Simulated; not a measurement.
SnS, space group Aem2, a cleavage or sliding curve

With the program's Python interface.

The cells in order, each with its output:

```python
import dft as az
import numpy as np
```

```python
FILLING = "gaussian"
SMEARING_WIDTH = 0.05
KGRID = (2, 4, 4)
```

```python
VECTORS = np.array([
    [11.01514, 0.0, 0.0],
    [0.0, 2.8913, 2.93998],
    [0.0, -2.8913, 2.93998],
])
SITES = [
    ("Sn", (0.13313, 0.23732, 0.73732)),
    ("Sn", (0.86687, 0.73732, 0.23732)),
    ("S", (0.09774, 0.78668, 0.28668)),
    ("S", (0.90226, 0.28668, 0.78668)),
]


def build(cell):
    crystal = az.Crystal(lattice=az.Lattice.of(cell))
    for symbol, position in SITES:
        crystal = crystal.atom(symbol, position)
    return crystal
```

```python
block = build(VECTORS).supercell(1, 1, 1).resolved()
cell0 = np.array(block.lattice.vectors)
xyz = np.array([site.position for site in block.sites]) @ cell0
normal = np.cross(cell0[0], cell0[1])
area = np.linalg.norm(normal)
normal *= np.sign(normal @ cell0[2]) / area
# the atoms stay where they are; only the third vector changes
energies = []
for amount in [0, 0.25, 0.5, 1.0, 2.0, 3.0]:
    cell = cell0.copy()
    cell[2] += amount * normal
    moved = az.Crystal(lattice=az.Lattice.of(cell))
    for site, fraction in zip(block.sites, xyz @ np.linalg.inv(cell)):
        moved = moved.atom(site.symbol, fraction)
    setup = (
        moved.calculation()
        .functional(az.Functional.LDA)
        .pseudopotentials("paw")
        .basis(16 * az.Ha)
        .occupations(FILLING, width=SMEARING_WIDTH)
        .kpoints(*KGRID)
    )
    energies.append(setup.run().report["free_energy_ev"])
    print(f"gap {amount:4.2f} A: {(energies[-1] - energies[0]) / area * 16.02177:8.4f} J/m^2")
```

    gap 0.00 A:   0.0000 J/m^2
    gap 0.25 A:   0.0823 J/m^2
    gap 0.50 A:   0.2049 J/m^2
    gap 1.00 A:   0.4484 J/m^2
    gap 2.00 A:   0.7100 J/m^2
    gap 3.00 A:   0.7864 J/m^2

Reading the output:
- Semilocal gaps usually lie well under measured ones.
- The cell holds layers, chains or clusters in vacuum, no bulk phase.
- Points of the mesh across the vacuum add cost only.
- This cell is a computed structure, which may not be the phase found in nature.
- Gaps and levels are Kohn-Sham values on a finite set of k-points, without spin-orbit coupling.
- The atoms are held rigidly, so these energies lie above those of relaxed faces or faults.
- It ran for 50 s on 1 thread of Arm Neoverse V1, on a shared host, peak memory 0.5 GiB.

(Lines on the test bed's own set-up are left out of the output.)
